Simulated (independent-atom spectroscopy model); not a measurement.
# Data sheet for CdSnF₆ from an independent-atom model

Density 4.757 g/cm³ (from a cell in the Crystallography Open Database); formula mass 345 g/mol; mass fractions Cd 32.6 %, Sn 34.4 %, F 33.0 %.

**Microprobe k-ratios.** Simulated microprobe data: single-scattering Monte Carlo (8000 tracks, Dirac elastic cross sections, Joy-Luo stopping), k-ratios against notional pure-element standards, absorption on the way out, no fluorescence or Coster-Kronig feeding. H to Be give no line. Absorption of lines under 1 keV comes from tables that are poor there, so their k-ratios are uncertain by tens of per cent; lines near an edge of the matrix are ill-defined too.

Beam 10 keV at normal incidence, take-off angle 40°.

| line | mass share (%) | k-ratio | k / mass fraction | escaping fraction | mean depth (nm) |
| --- | --- | --- | --- | --- | --- |
| Cd Lα | 32.6 | 0.289 | 0.89 | 0.95 | 160 |
| Sn Lα | 34.4 | 0.299 | 0.87 | 0.96 | 150 |
| F Kα | 33.0 | 0.184 | 0.56 | 0.40 | 200 |

**Electron backscattering and penetration.** Simulated by single-scattering Monte Carlo in a thick homogeneous target (6000 tracks per energy, so values carry statistical noise): Dirac partial-wave elastic cross sections of free atoms and continuous slowing down by the Joy-Luo formula, without straggling or secondary electrons. Tracks are followed down to 3 % of the beam energy or 100 eV, whichever is larger.

Beam tilt 0° from the normal.

```csv
beam (keV),backscatter coefficient,mean exit energy / beam energy,depth holding 99 % of tracks (nm),median deposition depth (nm),radius holding 90 % of exits (nm)
2,0.28,0.68,55,17,26
20,0.31,0.69,2000,610,1100
30,0.30,0.69,3800,1200,2200
```

Time and hardware: of two timed runs behind this (inputs of 8 atoms), the shorter needed 0.42 s of wall time and the longer 1.4 s, on one thread of Intel Xeon at 2.6 GHz (Ice Lake). The hosts were shared with other jobs, which can slow a run.
